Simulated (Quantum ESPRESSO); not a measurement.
**MnPt under changes of volume**

One of the cells (14.656 Å³/atom); the others are scaled copies at fixed shape and fractional positions:

```xyz
2
Lattice="2.8300 0.0000 0.0000 0.0000 2.8300 0.0000 0.0000 0.0000 3.6600" Properties=species:S:1:pos:R:3 pbc="T T T"
Pt    1.4150    1.4150    1.8300
Mn    0.0000    0.0000    0.0000
```

- Program: Quantum ESPRESSO 7.5
- Functional: LDA
- Potentials or basis: GBRV 1.5 LDA
- Cutoff: 612 eV
- Density cutoff: 4898 eV
- k mesh: 9 × 9 × 7
- Occupations: fermi-dirac, width 0.05 eV
- Spin: collinear spin, ferromagnetic start
- Starting moments: [0.0, 4.0] μB

```csv
volume (Å³/atom),energy over the lowest point (meV/atom),pressure (GPa),moment (μB per cell)
13.777,0.00,-2.5,3.73
14.070,5.59,-5.8,3.85
14.363,17.83,-9.1,3.94
14.656,36.10,-12.0,4.01
14.949,?,?,?
15.243,87.21,-16.7,4.15
15.536,118.57,-18.6,4.22
```

Task: What does the run at 14.949 Å³/atom give?

Result: Energy over the lowest point 59.48 meV/atom; pressure -14.5 GPa; moment 4.08 μB per cell.

Worked out: A Birch-Murnaghan fit of order 3 (a polynomial in V^(-2/3)) to the other rows has its minimum at 13.71 Å³/atom, just outside them, with B0 = V·E''(V) = 208 GPa and B' = 5.8 at fixed shape and positions, which overstates the stiffness. It gives 59.42 meV/atom at 14.949 Å³/atom, against the run's 59.48, and -dE/dV = -14.0 GPa, against -14.5. A parabola through the other rows of the moment, of slope 0.239 μB per Å³/atom there, gives 4.09 μB, against the run's 4.08.

Energies are extrapolated to zero smearing.

Cost: 7 timed runs behind this (LDA single point; inputs of 2 atoms) took 26 to 31 s of wall time each (median 27 s), on 2 MPI ranks of Intel Xeon Platinum 8488C (Sapphire Rapids). Launch command: `OMP_NUM_THREADS=1 mpirun -n 2 pw.x -nk 2 -in pw.in > pw.out`. The hosts were shared with other jobs.
